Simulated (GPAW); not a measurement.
Crystal: Al3Cu.

```xyz
4
Lattice="2.7784 0.0000 0.0000 0.0000 2.7784 0.0000 0.0000 0.0000 7.5134" Properties=species:S:1:pos:R:3 pbc="T T T"
Cu    0.0000    0.0000    0.0000
Al    1.3892    1.3892    5.8145
Al    1.3892    1.3892    1.6989
Al    0.0000    0.0000    3.7567
```

The cell comes from a database or a generator and needn't be the stable form of this composition.

- Program: GPAW 26.7.0
- Task: relaxation of cell and atoms
- Functional: PBEsol
- Potentials or basis: PAW data sets generated in the run's folder for this functional
- Cutoff: 600 eV
- Basis: pw
- k mesh: 8 × 8 × 3
- Occupations: fermi-dirac, width 0.05 eV
- Spin: no spin polarisation

At the start: pressure 1.6 GPa; volume 14.50 Å³/atom.

Question: Where does the relaxation end?

Answer: Over 7 steps the energy falls by 4.0 meV/atom and the volume is 14.75 Å³/atom (+1.7 %); space group P4/mmm (No. 123, to 0.05 Å).

The path:
```tsv
step	energy change (eV)	largest force (eV/Å)	pressure (GPa)	volume (Å³)
1	0.0000	0.1526	1.62	58.00
2	-0.0018	0.1428	1.47	58.09
3	-0.0133	0.0045	-0.30	59.24
4	-0.0135	0.0018	-0.23	59.20
5	-0.0151	0.0053	0.23	58.92
6	-0.0157	0.0033	0.30	58.89
7	-0.0159	0.0141	0.17	58.98
```

Final structure:
```cif
data_structure
_symmetry_space_group_name_H-M 'P 1'
_symmetry_Int_Tables_number 1
_cell_length_a 2.8090
_cell_length_b 2.8090
_cell_length_c 7.4750
_cell_angle_alpha 90.000
_cell_angle_beta 90.000
_cell_angle_gamma 90.000
_cell_volume 58.98
loop_
_atom_site_label
_atom_site_type_symbol
_atom_site_fract_x
_atom_site_fract_y
_atom_site_fract_z
_atom_site_occupancy
Cu1 Cu 0.00000 0.00000 0.00000 1
Al1 Al 0.50000 0.50000 0.77794 1
Al2 Al 0.50000 0.50000 0.22206 1
Al3 Al 0.00000 0.00000 0.50000 1
```

Caveat: with this Cu data set, volumes or pressures lay over 1.5 % or 2 GPa off other programs in two to four cells of ten; the real-space grid changes only in steps as the cell moves.

Timing: the PBEsol cell relaxation behind this (4 atoms in its input) took 1.9 min (wall time) on one thread of Arm Neoverse V2. The host was shared with other jobs.
